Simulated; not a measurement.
## Charge transition levels of the H interstitial in GaP, term by term

Theory: DFT PBE, scalar-relativistic, plane waves, PAW. Run with 420 eV cutoff, 3×3×3 k-mesh, Gaussian smearing of 0.01 eV, collinear spin in charge 0 alone.

Host crystal, relaxed:

```yaml
crystal:
  lattice:
    - [0.00000, 2.75256, 2.75256]
    - [2.75256, 0.00000, 2.75256]
    - [2.75256, 2.75256, 0.00000]
  atoms:
    - { symbol: Ga, position: [0.00000, 0.00000, 0.00000] }
    - { symbol: P, position: [0.25000, 0.25000, 0.25000] }
```

The H interstitial was set at (0.500, 0.500, 0.500) of the host cell, in a supercell of 32 sites (667 Å³), relaxed at fixed cell in each charge q. The host's Kohn–Sham gap is 1.58 eV and its static dielectric constant 12.9 (mean). For each charge: the supercell's free energy over the neutral one with q electrons exchanged at the valence band top, F(q) − F(0) + qE_v; the image-charge term; and the term that aligns the potential far from the defect with the host's.

| q | F(q) − F(0) + qE_v (eV) | image charge (eV) | alignment (eV) |
| --- | --- | --- | --- |
| +1 | 0.016 | 0.185 | -0.011 |
| 0 | 0.000 | 0.000 | 0.000 |
| -1 | 0.792 | 0.185 | -0.067 |

**Question.** Add the terms and find the levels between neighbouring charges, ε(q/q′) = [A(q′) − A(q)]/(q − q′), with and without the two corrections.

**Answer.** A(q): 0.190 eV for +1, 0.000 eV for 0, 0.910 eV for -1.
```json
{"level": "(+1/0)", "corrected (eV over E_v)": "-0.19", "uncorrected (eV)": "-0.02"}
{"level": "(0/-1)", "corrected (eV over E_v)": "0.91", "uncorrected (eV)": "0.79"}
```

As a check, a point charge in a simple cubic cell of this volume has q²αe²/(2εL) = 0.182 q² eV (e² = 14.40 eV Å, α = 2.837, L = 8.74 Å); the shape of the real cell can change it somewhat. The term grows as q², so it pushes donor levels down and acceptor levels up. The program doubts the alignment for q = -1, so levels beside it are uncertain by about that term.

**Question.** Which of these charges is lowest with the Fermi level at the valence band top, at mid-gap and at the conduction band bottom?

**Answer.** The line A(q) + qE_F that lies lowest gives the charge: 0 at E_F = 0.00 eV, 0 at E_F = 0.79 eV, -1 at E_F = 1.58 eV. (+1/0) falls outside this Kohn–Sham gap, so the change of charge isn't reached within it; the real gap is usually wider and may hold a localised level, while a level that comes from a carrier in the host's bands only marks the band edge and moves with it. In charge +1 the cell has partly filled levels, from a carrier spread over the host's bands, a defect level that the small cell broadens into a band, or a degenerate defect level that the symmetric start can't split, so the levels beside it are doubtful. In charge +1 the extra carrier may sit in the host's bands, sampled away from their edge; a term of -0.19 eV would put the level beside it at that edge (it also undoes corrections that don't apply to a spread carrier) and isn't included above. Charges beyond those computed could lie lower near the band edges.

**Question.** The neutral defect forms at 2.19 eV with atoms taken from and returned to the elements. What are the formation energies at those three Fermi levels, and what share of sites would hold the defect at 1200 K with E_F at mid-gap, if the host still stood at that temperature?

**Answer.** E_f = E_f(0) + A(q) + qE_F = 2.19, 2.19, 1.52 eV. In the dilute limit the share is exp(−E_f/k_BT) = exp(−2.195/0.1034) = 6.1×10⁻¹⁰, leaving out degeneracy and vibrational entropy. This is the H-rich limit; a poorer supply of H, or a competing compound of it, raises E_f. The small cell and the narrow Kohn–Sham gap leave errors of tenths of an eV or more, which change the share by orders of magnitude.

Cost: 7 of the runs behind this (inputs of 2 to 33 atoms) needed 4.1 to 47 s of wall time each (median 28 s), on 1 to 4 threads of Arm Neoverse V1 or Intel Xeon 6975P-C (Granite Rapids), where recorded. For example: PBE single point (32 atoms), 24 s on 4 threads; PBE relaxation (3 runs, 33 atoms), 30 to 47 s each on 4 threads. Launch command of the longest: `dft run input.yaml --threads 4 --pin off --max-ram 8192MiB --backend cpu --events-out ev --progress --plain --runs-dir out`. Each time covers all that its run computed. Some machines were shared, and the program was a development build.
